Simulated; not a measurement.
**LiTaO3: the effect of Hubbard term**

Crystal: LiTaO3.

```xyz
10
Lattice="2.5770 1.4878 4.5943 -2.5770 1.4878 4.5943 0.0000 -2.9757 4.5943" Properties=species:S:1:pos:R:3 pbc="T T T"
Ta    0.0000    0.0000    6.8791
Ta    0.0000    0.0000   13.7706
O    -1.6422    0.2208    5.9294
O     1.0123    1.3118    5.9294
O     0.6299   -1.5326    5.9294
O     1.5647   -0.1760    8.2266
O    -0.6299    1.4430    8.2266
O    -0.9348   -1.2670    8.2266
Li    0.0000    0.0000    3.0212
Li    0.0000    0.0000    9.9127
```

Alike in all runs:

```yaml
Program: an electronic-structure code
Task: density of states
Functional: PBE
Potentials_or_basis: built-in PAW
Cutoff: "420 eV (not typed: the program's choice for these potentials)"
k_mesh: 5 × 5 × 5
Occupations: fermi-dirac, width 0.05 eV
Spin: no spin polarisation
Hubbard_projectors: ortho-atomic (the default)
Double_counting: fll (the default)
```

```tsv
Hubbard term	gap on the mesh (eV)	pressure (GPa)	largest force (eV/Å)
Ta d U = 3 eV	4.26	6.5	0.37
Ta d U = 4 eV	4.40	7.0	0.43
Ta d U = 5 eV	4.54	7.6	0.51
Ta d U = 6 eV	4.70	8.2	0.60
Ta d U = 8 eV	?	?	?
```

Problem. What does the run with Hubbard term Ta d U = 8 eV give?

Solution. gap on the mesh 5.06 eV; pressure 9.5 GPa; largest force 0.79 eV/Å.

Worked out: A straight line through the other rows of the gap on the mesh, of slope 0.146 eV per eV, extrapolates to 4.99 eV, against the run's 5.06. A straight line through the other rows of the pressure, of slope 0.57 GPa per eV, extrapolates to 9.3 GPa, against the run's 9.5. A parabola through the other rows of the largest force, of slope 0.129 eV/Å per eV there, extrapolates to 0.83 eV/Å, against the run's 0.79.

Caveats: odd divisions of the mesh miss points on the zone boundary, where band edges often lie, so the gap on the mesh can be too wide; spin-orbit coupling is left out, which moves the levels of the heavy elements.

A k mesh can miss the band edges.

Timing: 5 timed runs behind this (inputs of 10 atoms) took 9.4 to 10 s of wall time each (median 9.7 s), on 4 threads of Arm Neoverse V2. Launch command: `dft run input.yaml --threads 4 --pin off --max-ram 11264MiB --backend cpu --events-out ev --progress --plain --runs-dir out`. The hosts were shared with other jobs. The program was a development build.
